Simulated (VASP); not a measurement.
ZrTiN2:

```
Zr Ti N
1.0
     3.07216    0.00000    0.00000
     0.00000    3.07216    0.00000
     0.00000    0.00000    4.33742
Zr Ti N
1 1 2
Cartesian
  0.0000 0.0000 0.0000
  1.5361 1.5361 2.1687
  1.5361 1.5361 0.0000
  0.0000 0.0000 2.1687
```

The cell comes from a database or a generator and needn't be the stable form of this composition.

The cell isn't the ideal one: volume scaled by 0.92.

```yaml
Program: VASP 6.6.1
Task: relaxation of cell and atoms
Functional: RPBE
Dispersion: D4
Potentials_or_basis: VASP PAW PBE potentials, release 54 (Zr_sv, Ti_sv, N)
Cutoff: 600 eV
k_mesh: 8 × 8 × 6
Occupations: fermi-dirac, width 0.1 eV
Spin: no spin polarisation
```

At the start: pressure 12.9 GPa; volume 10.23 Å³/atom.

Task: How do energy, volume and symmetry change on relaxing?

Result: Over 4 steps the energy falls by 18.6 meV/atom and the volume is 10.71 Å³/atom (+4.7 %); space group P4/mmm (No. 123, to 0.05 Å).

The path:
```
step  energy change (eV)  largest force (eV/Å)  pressure (GPa)  volume (Å³)
   1              0.0000                0.0000           12.90        40.94
   2              0.0886                0.0000          -15.57        46.01
   3             -0.0745                0.0000           -0.21        42.90
   4             -0.0745                0.0000            0.02        42.86
```

Final structure:
```
CELL_PARAMETERS angstrom
3.11879 0.00000 0.00000
0.00000 3.11879 0.00000
0.00000 0.00000 4.40628
ATOMIC_POSITIONS crystal
Zr 0.00000 0.00000 0.00000
Ti 0.50000 0.50000 0.50000
N 0.50000 0.50000 0.00000
N 0.00000 0.00000 0.50000
```

Caveat: the PAW data sets were made with another functional, which shifts forces and pressure a little; pairwise dispersion overbinds metals, which lowers pressure and volume.

Cost: the RPBE+D4 cell relaxation behind this (4 atoms in its input) took 2.5 min on one MPI rank of Intel Xeon Platinum 8488C (Sapphire Rapids). The command was `mpirun -np 1 vasp_std > vasp.out`. The host was shared, so the time is rough.
